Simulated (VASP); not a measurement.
# Mg₃Sb₂: relaxation with set parts of the cell free, by free to move

Mg₃Sb₂, P1 (no. 1), 5 atoms in the cell. PBE, constrained relaxation; PAW potentials Sb, Mg (PBE set).

| Free to move | Volume (Å³/atom) | Pressure in a fresh run at the final cell (GPa) | Pressure printed at the end of the relaxation (GPa) | Ionic steps, all stages | Electronic steps, all stages |
|---|---|---|---|---|---|
| atoms | 26.769 | -0.15 | -0.15 | 11 | 68 |
| atoms, shape and volume | 26.649 | 0.02 | 0.02 | 13 | 88 |
| atoms and shape at fixed volume | 26.769 | -0.17 | -0.17 | 11 | 74 |
| shape alone | 26.769 | 0.41 | 0.41 | 11 | 74 |
| shape and volume | 27.016 | 0.00 | 0.00 | 13 | 85 |
| volume alone | 27.023 | 0.00 | 0.00 | 5 | 49 |
| atoms and volume | 26.683 | -0.02 | -0.02 | 13 | 84 |
| atoms and the z components of the lattice | 26.621 | 0.07 | 0.07 | 12 | 83 |
| atoms and the x and y components of the lattice | 26.737 | -0.10 | -0.10 | 12 | 82 |
| atoms and the y and z components of the lattice | 26.642 | 0.03 | 0.03 | 14 | 91 |

Limits: the start was distorted on purpose (random strain, atoms moved at random), so the space group given is the start's and not the crystal's.

## Input of the first row

INCAR.step1:
```
SYSTEM = Mg3Sb2
PREC = Accurate
ENCUT = 300
EDIFF = 1E-6
ISMEAR = 0
SIGMA = 0.05
LREAL = .FALSE.
LASPH = .TRUE.
NELM = 100
ALGO = Normal
LWAVE = .FALSE.
LCHARG = .FALSE.
IBRION = 2
NSW = 80
ISIF = 2
EDIFFG = -0.01
POTIM = 0.5
ISYM = 0
KPAR = 4
```

INCAR.step3, as INCAR.step1 but for:
```
- IBRION = 2
- NSW = 80
- EDIFFG = -0.01
- POTIM = 0.5
+ NSW = 0
```

KPOINTS:
```
k-points
0
Gamma
  4 4 3
```

POSCAR.step1:
```
Mg3Sb2
1.0
    4.5978350000     -0.0110320000     -0.0047310000
   -2.3084710000      4.0095700000      0.0227520000
   -0.0074800000      0.0372160000      7.2704100000
Sb Mg
2 3
Direct
    0.6763070000      0.3378370000      0.7655690000
    0.3268410000      0.6721450000      0.2363080000
   -0.0006560000      0.0017040000      0.0007870000
    0.6711720000      0.3286040000      0.3719480000
    0.3263360000      0.6597100000      0.6253880000
```

POSCAR.step3:
```
Mg3Sb2
1.0
    4.5978350000     -0.0110320000     -0.0047310000
   -2.3084710000      4.0095700000      0.0227520000
   -0.0074800000      0.0372160000      7.2704100000
Sb Mg
2 3
Direct
    0.6651482545      0.3292351653      0.7738154621
    0.3348431823      0.6703296808      0.2261195174
    0.9998825243      0.0007267544      0.0000753273
    0.6651012623      0.3325416144      0.3670557871
    0.3350247766      0.6671667851      0.6329339061
```

Commands (each step's output is kept before the next begins):
```
cat potpaw_PBE.64/Sb/POTCAR potpaw_PBE.64/Mg/POTCAR > POTCAR
cp INCAR.step1 INCAR
cp POSCAR.step1 POSCAR
mpirun -np 4 vasp_std > vasp.out
cp CONTCAR POSCAR
mpirun -np 4 vasp_std > vasp.out
cp CONTCAR POSCAR
cp INCAR.step3 INCAR
cp POSCAR.step3 POSCAR
mpirun -np 4 vasp_std > vasp.out
```

Changes of the last row against the first:
```
(steps 1 and 2)
- ISIF = 2
+ ISIF = 3
+ LATTICE_CONSTRAINTS = .FALSE. .TRUE. .TRUE.
```

VASP 6.6.1 took 38 s on 4 cores (Intel Xeon 6975P-C (Granite Rapids)), a shared host.
